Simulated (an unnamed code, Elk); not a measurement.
Band structure of AgBr

```xyz
2
Lattice="0.0000 2.8861 2.8861 2.8861 0.0000 2.8861 2.8861 2.8861 0.0000" Properties=species:S:1:pos:R:3 pbc="T T T"
Ag    2.8861    2.8861    2.8861
Br    0.0000    0.0000    0.0000
```

Atoms are numbered in the order listed.

The cell is COD entry 9011682, as deposited and not checked against the literature; nothing was relaxed.

These are results of Elk 11.2.3 with local patches, DFT, PBE, all-electron APW+lo, Dirac cores, scalar-relativistic bands with second-variational spin-orbit coupling, not measurements.

The runs use a Γ-centred 7×7×7 k mesh, Fermi–Dirac smearing of 0.0136 eV, R·Kmax = 8 on the mean sphere radius, lmax = 10, no spin polarisation; the unnamed code's LAPW agrees with Elk's plain run of this crystal within 0.15 eV in the gap (where the two part, Elk's levels and gaps are left out); second-variational spin–orbit splittings of p shells run somewhat low.

Points in fractions of the reciprocal vectors of this cell: Γ (0, 0, 0), X (0.5, 0, 0.5), U (0.625, 0.25, 0.625), K (0.375, 0.375, 0.75), L (0.5, 0.5, 0.5), W (0.5, 0.25, 0.75). The path joins them by straight lines in the order Γ–X–U–K–Γ–L–W–X; legs that retrace an earlier one aren't tabulated. Energies are in eV from the top of the valence band.

Problem. Metal or insulator at this level of theory?

Solution. An insulator or semiconductor: gap 0.59 eV, indirect from L (0.5, 0.5, 0.5) to Γ.

Problem. Tabulate bands 32 to 39, counted from the lowest band of the run, along the path.

Solution. 
```tsv
k (1/Å)	point	band 32	band 33	band 34	band 35	band 36	band 37	band 38	band 39
0.00	Γ	-2.32	-1.78	-1.78	-1.78	-1.78	0.59	0.59	9.83
0.22		-2.06	-1.73	-1.73	-1.72	-1.72	1.40	1.40	9.05
0.44		-2.01	-1.69	-1.69	-1.65	-1.65	2.84	2.84	7.05
0.65		-2.15	-1.82	-1.82	-1.69	-1.69	2.90	2.90	6.90
0.87		-2.45	-2.07	-2.07	-1.93	-1.93	1.93	1.93	7.14
1.09	X	-2.60	-2.24	-2.24	-2.13	-2.13	1.54	1.54	7.02
1.22		-2.33	-2.16	-2.16	-2.08	-2.08	1.73	1.73	7.02
1.35		-2.23	-2.00	-2.00	-1.73	-1.73	2.23	2.23	6.99
1.47	U	-2.15	-1.96	-1.96	-1.23	-1.23	2.89	2.89	6.76
1.64		-2.14	-1.91	-1.91	-1.18	-1.18	3.39	3.39	6.55
1.81		-2.15	-1.86	-1.86	-1.23	-1.23	3.84	3.84	6.25
1.97		-2.14	-1.91	-1.91	-1.18	-1.18	3.39	3.39	6.55
2.14	K	-2.15	-1.96	-1.96	-1.23	-1.23	2.89	2.89	6.76
2.37		-1.98	-1.94	-1.94	-0.44	-0.44	4.18	4.18	5.76
2.60		-1.99	-1.82	-1.82	-0.15	-0.15	4.40	4.40	5.60
2.83		-2.07	-1.79	-1.79	-0.55	-0.55	2.92	2.92	7.25
3.06		-2.12	-1.85	-1.85	-1.33	-1.33	1.42	1.42	8.72
3.29	Γ	-2.32	-1.78	-1.78	-1.78	-1.78	0.59	0.59	9.83
3.48		-2.22	-1.70	-1.70	-1.50	-1.50	1.17	1.17	8.84
3.67		-2.27	-1.16	-1.16	-0.99	-0.99	2.26	2.26	7.58
3.86		-2.20	-0.65	-0.65	-0.50	-0.50	3.21	3.21	6.69
4.05		-2.12	-0.28	-0.28	-0.13	-0.13	3.64	3.64	6.40
4.24	L	-2.08	-0.14	-0.14	0.00	0.00	3.70	3.70	6.41
4.43		-2.09	-0.48	-0.48	-0.21	-0.21	4.19	4.19	5.34
4.62		-2.12	-1.22	-1.22	-0.66	-0.66	4.38	4.38	5.19
4.81		-2.15	-1.86	-1.86	-1.23	-1.23	3.84	3.84	6.25
5.01	W	-2.19	-2.12	-2.12	-1.53	-1.53	3.67	3.67	7.05
5.19		-2.19	-2.18	-2.18	-1.63	-1.63	2.93	2.93	7.21
5.37		-2.31	-2.20	-2.20	-1.94	-1.94	1.93	1.93	7.05
5.55	X	-2.60	-2.24	-2.24	-2.13	-2.13	1.54	1.54	7.02
```

Problem. What is the character of the state at the top of the valence band on the path?

Solution. Br p 47 %, Ag d 43 % inside the spheres, with 10 % between them (or in higher l).

Problem. What is the character of the state at the bottom of the conduction band on the path?

Solution. Ag s 36 %, Br s 16 % inside the spheres, with 48 % between them (or in higher l).

Kohn–Sham gaps of semilocal functionals usually fall short of measured ones.

Wall times with 2 atoms in the input: unnamed code, 16 s on one thread of Arm Neoverse V1 (all that its run computed). The hosts were shared, and the unnamed code was a development build.
